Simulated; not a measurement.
## Gradients around a point defect in In2O3 with an O vacancy

Defect: an O vacancy, cell charge +2, 39 atoms; a supercell of In2O3 (corundum type, R-3c) built from a COD entry, with all atoms left at the host's positions.

```cif
data_In16O23
_symmetry_space_group_name_H-M 'C2'
_symmetry_Int_Tables_number 5
_cell_length_a 11.5636
_cell_length_b 10.9740
_cell_length_c 7.9710
_cell_angle_alpha 90.000
_cell_angle_beta 94.133
_cell_angle_gamma 90.000
loop_
_atom_site_label
_atom_site_type_symbol
_atom_site_symmetry_multiplicity
_atom_site_Wyckoff_symbol
_atom_site_fract_x
_atom_site_fract_y
_atom_site_fract_z
In1 In 4 c 0.3573 0.0000 0.3927
In2 In 4 c 0.8573 0.0000 0.3927
In3 In 4 c 0.6073 0.2500 0.8927
In4 In 4 c 0.6073 0.7500 0.8927
In9 In 4 c 0.6427 0.0000 0.1073
In10 In 4 c 0.1427 0.0000 0.1073
In11 In 4 c 0.3927 0.7500 0.6073
In12 In 4 c 0.3927 0.2500 0.6073
O17 O 2 a 0.5000 0.6010 0.0000
O18 O 4 c 0.2500 0.8510 0.5000
O20 O 4 c 0.6755 0.0745 0.3510
O21 O 4 c 0.1755 0.0745 0.3510
O22 O 4 c 0.4255 0.8245 0.8510
O23 O 4 c 0.4255 0.3245 0.8510
O28 O 2 b 0.5000 0.8990 0.5000
O29 O 2 b 0.5000 0.3990 0.5000
O30 O 4 c 0.7500 0.1490 0.0000
O32 O 4 c 0.3245 0.9255 0.1490
O33 O 4 c 0.8245 0.9255 0.1490
O34 O 4 c 0.5745 0.1755 0.6490
O35 O 4 c 0.5745 0.6755 0.6490
```

One atom of each set is listed; the run and its k-mesh use a cell of 39 atoms with edges of 7.97, 7.97, 7.97 Å.

The vacancy sits at fractional position (0.5000, 0.1010, 0.0000).

The numbers come from a DFT calculation (PBE, plane waves and PAW, scalar-relativistic, 420 eV cutoff, Γ-centred 3×3×3 k-points, Fermi–Dirac smearing 0.01 eV, cell charge +2).

Conventions: |V_zz| ≥ |V_yy| ≥ |V_xx|, η = (V_xx − V_yy)/V_zz, C_Q = eQV_zz/h.

Moments used: Q(115In) = 772.0 mb; Q(17O) = -25.58 mb.

The last gradient column comes from a run on the pure host: its own cell of 10 atoms at the same lattice, PBE, 6×6×6 k-points, atoms as given. Small differences can come from the two k-meshes. Its pressure is 8 GPa.

**Question.** What gradients do the nuclei at and around the defect feel?

**Answer.** The run is not spin-polarised.

```csv
site,atoms alike,distance (Å),to the next image (Å),V_zz (10²¹ V/m²),η,C_Q (MHz),V_zz (η) in the pure host
In9,2,2.12,6.12,17.81,0.32,332,4.85 (0.00)
In3,2,2.26,5.97,10.84,0.21,202,4.85 (0.00)
O23,2,2.83,5.97,-5.72,0.64,3.54,-4.54 (0.54)
O30,2,2.94,5.74,6.88,0.81,-4.25,-4.54 (0.54)
O34,2,3.10,5.25,-5.59,0.84,3.46,-4.54 (0.54)
O32,2,3.10,5.25,-2.94,0.58,1.82,-4.54 (0.54)
O20,2,3.35,5.70,-6.18,0.70,3.82,-4.54 (0.54)
O22,2,3.35,5.70,5.26,0.83,-3.25,-4.54 (0.54)
In12,2,3.67,5.34,5.13,0.40,95.8,4.85 (0.00)
In2,2,5.12,5.70,5.09,0.18,95.0,4.85 (0.00)
O35,2,5.54,5.54,-4.84,0.55,2.99,-4.54 (0.54)
```

The nearest sites are listed, then the nearest (where missing) and the farthest of each element: 11 of 21 sites, with |V_zz| up to 5.33 on the others.

Against the pure host, among the host's own atoms, the gradient tensor moves most on In9 at 2.12 Å, by 18.56 along its most changed direction (V_zz from 4.85 to 17.81, now along another axis); on O35, the farthest listed (5.54 Å), it moves by 0.52. On In9, O30 and O22 the largest value lies along another axis than in the host, so the two V_zz can't be compared directly.

The defect repeats with the cell of 39 atoms, so it feels its images. In2 and O35 lie about as near to a second image as to the first, so V_zz and η there (zeros too) aren't those beside a lone defect. The gap on the mesh is only 0.10 eV, so the electronic state itself may be unsound. A uniform background compensates the cell's charge. Without spin–orbit coupling (the program notes it for In) the gradients can shift by some per cent, and by up to a factor of two as the program warns. The cell keeps the host's lattice, and with the defect in it the PBE pressure is 9 GPa (in a charged cell this depends on the convention for the mean potential). The neighbours have not yet relaxed around the defect (largest force 1.8 eV/Å), and relaxing can change the values around it severalfold.

Of two timed runs behind this (inputs of 10 to 39 atoms), the shorter took 34 s of wall time and the longer 2.4 min, on one thread of Arm Neoverse N1 or Intel Xeon Platinum 8488C (Sapphire Rapids). Launch command: `dft run input.yaml --threads 1 --pin off --max-ram 3072MiB --backend cpu --events-out ev --progress --plain --runs-dir out`. The machines were shared, so the times are rough. The program was a development build.
